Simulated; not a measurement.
CrCuSe2 (R3m); cone of 15 degrees at 1 of the way from Γ to L.

```yaml
crystal:
  lattice:
    - [1.83800, 1.06117, 6.45667]
    - [-1.83800, 1.06117, 6.45667]
    - [0.00000, -2.12234, 6.45667]
  atoms:
    - { symbol: Cr, position: [0.00000, 0.00000, 0.00000] }
    - { symbol: Cu, position: [0.14400, 0.14400, 0.14400] }
    - { symbol: Se, position: [0.26100, 0.26100, 0.26100] }
    - { symbol: Se, position: [0.73900, 0.73900, 0.73900] }
```

The source of the geometry is a structure as deposited in COD; atoms and cell stay fixed.

Settings: LDA, 7×7×7 k mesh, Fermi–Dirac smearing of 0.05 eV, spiral q = (0.0000, -0.5000, 0.0000). PAW means the program on its default frozen-core files. Site moments are integrated in spheres about the atoms. Start moments (μB): Cr1 2.8.

The self-consistent cycle went as follows.

```csv
iteration,Harris–Foulkes energy less the last (meV),density residual (eV),∫|m| (μB)
1,-2065.697,6.4e+01,2.4019
2,-2831.663,1.3e+01,2.8297
3,-365.917,2.2e+00,3.0361
4,-156.936,1.7e+00,3.2043
5,-98.847,5.7e-01,3.3029
6,-20.747,2.1e-01,3.3194
7,-8.717,1.0e-01,3.3307
8,-4.286,3.7e-02,3.3233
9,-0.222,2.1e-03,3.3125
10,0.013,3.5e-04,3.3079
11,-0.028,1.0e-04,3.3058
12,-0.001,9.5e-06,3.3053
13,0.000,1.9e-06,3.3051
14,0.000,3.2e-07,3.3050
15,0.000,7.3e-07,3.3050
16,0.000,1.6e-07,3.3050
17,0.000,4.5e-08,3.3050
```

Site moments (μB): Cr1 2.76, Cu2 0.00, Se3 -0.06, Se4 -0.02. Cell moment 2.97 μB in the turning frame.

The PAW files were made with PBE; the program remakes their cores once for the run's functional and then keeps them frozen. The runs typed with the search for lower states off end where their start leads. These are results for the start and cell typed. The real compound can order otherwise, in a larger cell, or not at all, since semilocal functionals at zero temperature often overstate magnetism.

Time and hardware: the run behind this (4 atoms in its input) took 10 min on 2 threads of Arm Neoverse V1, with a peak memory of 2.9 GiB. Launch command: `dft run input.yaml --threads 2 --pin off --max-ram 6144MiB --backend cpu --events-out ev --progress --plain --runs-dir out`. The host was shared, so the time is rough. The program was a development build.
